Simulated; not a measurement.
## How far is PAW off for V?

```
V
1.0
     2.60429    0.00000    0.00000
    -1.30215    2.25538    0.00000
     0.00000    0.00000    4.72334
V
2
Direct
  0.66667 0.33333 0.75000
  0.38473 0.70429 0.25000
```

Atom numbers follow the list: V1, V2.

Conventional cell: a = 2.604 Å, b = 4.723 Å, c = 2.604 Å, α = 90.00°, β = 120.00°, γ = 90.00°. V (atom 1) has 12 V at 2.60 to 2.86 Å as nearest neighbours.

The cell is the one relaxed in the Materials Project (mp-2647074), not relaxed further here; entries there can be hypothetical. The listed cell was then made from it by scaling, straining or moving an atom.

Methods: DFT, r2SCAN, PAW with the program's default frozen-core files, scalar-relativistic; DFT, r2SCAN, all-electron PAW with datasets made for the crystal, scalar-relativistic; DFT, r2SCAN, all-electron LAPW, scalar-relativistic.

For PAW: a Γ-centred 14×14×7 k mesh, Fermi–Dirac smearing of 0.05 eV, cutoff 500 eV, no spin polarisation; the PAW files were made with PBE, and the program remakes their frozen cores for this functional. The crystal-made all-electron datasets (AE datasets) take a cutoff of 280 eV at this cell. LAPW targets a basis error of 1 meV/atom. The runs share mesh, smearing and spin set-up. Plane-wave (PAW) pressures include the program's estimate of the Pulay term.

Stress and pressure are positive in compression.

The change that made this cell: atom 2 (V) moved by (0.0849, 0.0849, 0.0000) Å.

```json
{"quantity": "pressure (GPa)", "PAW": "-3.00", "AE datasets": "-3.03", "LAPW": "-3.02"}
{"quantity": "stress xx (GPa)", "PAW": "-4.05", "AE datasets": "-4.08", "LAPW": "-4.07"}
{"quantity": "stress yy (GPa)", "PAW": "0.40", "AE datasets": "0.37", "LAPW": "0.38"}
{"quantity": "stress zz (GPa)", "PAW": "-5.33", "AE datasets": "-5.38", "LAPW": "-5.35"}
{"quantity": "stress xy (GPa)", "PAW": "-2.16", "AE datasets": "-2.16", "LAPW": "-2.16"}
{"quantity": "force on V1, x (eV/Å)", "PAW": "-0.209", "AE datasets": "-0.208", "LAPW": "-0.208"}
```

PAW's pressure differs from the LAPW value by +0.02 GPa.

Time and hardware: 3 timed runs behind this (inputs of 2 atoms) needed 23 to 76 s of wall time each, on one thread of Arm Neoverse V1. Launch command: `dft run input.yaml --threads 1 --pin off --max-ram 2048MiB --backend cpu --events-out ev --progress --plain --runs-dir out`. The hosts were shared with other jobs. The program was a development build.
